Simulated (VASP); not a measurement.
Write the native input for VASP 6.6.1 that does the following.

```yaml
Task: single point
Functional: PBEsol
Potentials_or_basis: VASP PAW PBE potentials, release 64 (Eu, Sn_d, P)
Cutoff: 520 eV
k_mesh: 5 × 5 × 3
Occupations: gaussian, width 0.1 eV
Spin: collinear spin, typed start
Starting_moments: "[7.0, 7.0, 0.0, 0.0, 0.0, 0.0] μB"
Hubbard_terms: Eu f U = 5.5 eV
Dipole_correction: no
Further_INCAR_settings: ALGO = Fast; EDIFF = 1e-06; NBANDS = 49
```

The structure of EuSnP lies in POSCAR:

```
EuSnP
1.0
    4.2229000000      0.0000000000      0.0000000000
    0.0000000000      4.2229000000      0.0000000000
    0.0000000000      0.0000000000      8.6314000000
Eu Sn P
2 2 2
Direct
    0.5000000000      0.0000000000      0.6713000000
    0.0000000000      0.5000000000      0.3287000000
    0.5000000000      0.0000000000      0.0520000000
    0.0000000000      0.5000000000      0.9480000000
    0.5000000000      0.0000000000      0.3365000000
    0.0000000000      0.5000000000      0.6635000000
```

One way to write it, as run:

INCAR

```
ALGO     = Fast           # electronic algorithm
EDIFF    = 1E-6           # SCF threshold, eV
ENCUT    = 520            # plane-wave cutoff, eV
GGA      = PS             # functional
ISIF     = 2              # what is computed and relaxed
ISMEAR   = 0              # smearing method
ISPIN    = 2              # spin polarisation
LASPH    = T              # aspherical terms in the spheres
LCHARG   = F              # write CHGCAR
LDAU     = T              # DFT+U
LDAUJ    = 0 0 0        
LDAUL    = 3 -1 -1        # shell
LDAUPRINT= 1            
LDAUTYPE = 2            
LDAUU    = 5.5 0 0        # U, eV
LMAXMIX  = 6              # l up to which the mixer works
LORBIT   = 11             # projections on sites
LREAL    = F              # projectors in reciprocal space
LWAVE    = F              # write WAVECAR
MAGMOM   = 7 7 0 0 0 0    # initial moments
NBANDS   = 49             # bands
NELM     = 150            # most SCF steps
PREC     = Accurate       # precision mode
SIGMA    = 0.1            # smearing width, eV
```

KPOINTS

```
k-points
0
Gamma
  5 5 3
```

Potentials or basis: VASP PAW PBE potentials, release 64 (Eu, Sn_d, P).

Run with:

```bash
$ cat potpaw_PBE.64/Eu/POTCAR potpaw_PBE.64/Sn_d/POTCAR potpaw_PBE.64/P/POTCAR > POTCAR
$ mpirun -np 1 vasp_std > vasp.out
```

Results of the run:

```json
{
  "Pressure": "0.9 GPa",
  "Largest force": "0.049 eV/Å",
  "Band gap on the k mesh": "none (metal or under the smearing width)",
  "Net moment": "13.81 μB per cell",
  "Site moments": "Eu +6.67; Sn -0.01; P -0.06 μB",
  "Valence electrons inside the program's atomic spheres": "Eu 14.85; Sn 12.31; P 2.53"
}
```

Caveat: the PAW data sets were made with another functional, which shifts forces and pressure a little; spin-orbit coupling is left out, which moves the levels of the heavy elements.

Wall time 13 min on 1 thread of Intel(R) Xeon(R) Platinum 8488C (Sapphire Rapids) (shared host), peak memory 0.39 GiB.
